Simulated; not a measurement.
Notes on K$_{2}$Sn$_{2}$O$_{3}$

```
CELL_PARAMETERS angstrom
3.01629 1.74145 4.80079
-3.01629 1.74145 4.80079
0.00000 -3.48291 4.80079
ATOMIC_POSITIONS crystal
O 0.00000 0.00000 0.50000
O 0.50000 0.00000 0.00000
O 0.00000 0.50000 0.00000
Sn 0.24013 0.24013 0.24013
Sn 0.75987 0.75987 0.75987
K 0.00000 0.00000 0.00000
K 0.50000 0.50000 0.50000
```

Method: r2SCAN, no spin polarisation; PAW, plane waves to 500 eV, 5×5×5 Γ-centred mesh, fermi-dirac occupations (width 0.1 eV), atoms fixed.

Contacts: O–Sn at 2.04 Å: least valence density 0.67 e/Å³ and ELF 0.21 there. K–O at 2.97 Å: least valence density 0.08 e/Å³ and ELF 0.03 there, a closed-shell (ionic or weak) contact. K–Sn at 3.46 Å: least valence density 0.05 e/Å³ and ELF 0.02 there, a closed-shell (ionic or weak) contact. Both are smooth PAW fields, read partly inside the augmentation spheres.
Electronic structure: The gap is 1.40 eV, direct at the points sampled. A semilocal functional usually gives too small a gap.
Charges: Bader charges in e: K +0.83, Sn +1.25, O -1.38. In the mean Sn gives up most and O takes most.
Band edges: Within 0.7 eV of the edges, the states project mainly on Sn p (35 %), O p (32 %) and Sn s (27 %) below the gap and on Sn p (62 %) above it.

Origin: a database entry at a rescaled volume. Caveats: no spin-orbit coupling, which can shift this gap by tenths of an eV.

Run time: the run behind this (7 atoms in its input) took 74 s on one thread (processor not recorded). The program was a development build.
